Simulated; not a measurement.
**Piezoelectric tensor of GaAs at 3 GPa (stress–strain coefficients)**

These are results of DFT PBE, scalar-relativistic, plane waves, PAW, not measurements. Cutoff 420 eV, 12×12×6 k-points (Γ-centred), fixed occupations. No spin polarisation.

The cell, relaxed at 3 GPa:
```
Ga As
1.0
     3.98883    0.00000    0.00000
    -1.99441    3.45442    0.00000
     0.00000    0.00000    6.57976
Ga As
2 2
Direct
  0.33333 0.66667 0.00012
  0.66667 0.33333 0.50012
  0.33333 0.66667 0.37388
  0.66667 0.33333 0.87388
```

(1) Give the relaxed-ion proper piezoelectric stress tensor e_iJ (C/m², Voigt columns xx yy zz yz xz xy).

(2) With the elastic constants (GPa, Voigt order)
```
136.1  50.8  34.2   0.0   0.0   0.0
 50.8 136.1  34.2   0.0   0.0   0.0
 34.2  34.2 159.0   0.0   0.0   0.0
  0.0   0.0   0.0  33.9   0.0   0.0
  0.0   0.0   0.0   0.0  33.9   0.0
  0.0   0.0   0.0   0.0   0.0  42.7
```
find the strain coefficients d = e·C⁻¹ (pC/N).

Answers

(1)
```
x    0.000  0.000  0.000  0.000  0.063  0.000
y    0.000  0.000  0.000  0.063  0.000  0.000
z    0.055  0.055 -0.263  0.000  0.000  0.000
```
Signs follow the orientation of the cell as given.

(2)
```
x    0.00  0.00  0.00  0.00  1.87  0.00
y    0.00  0.00  0.00  1.87  0.00  0.00
z    0.65  0.65 -1.93  0.00  0.00  0.00
```

This wurtzite form isn't the usual stable structure of the compound at low pressure.

Cost: 1 run of about 7.4 core-minutes, on AMD EPYC 9R45 (Zen 5) (shared hosts).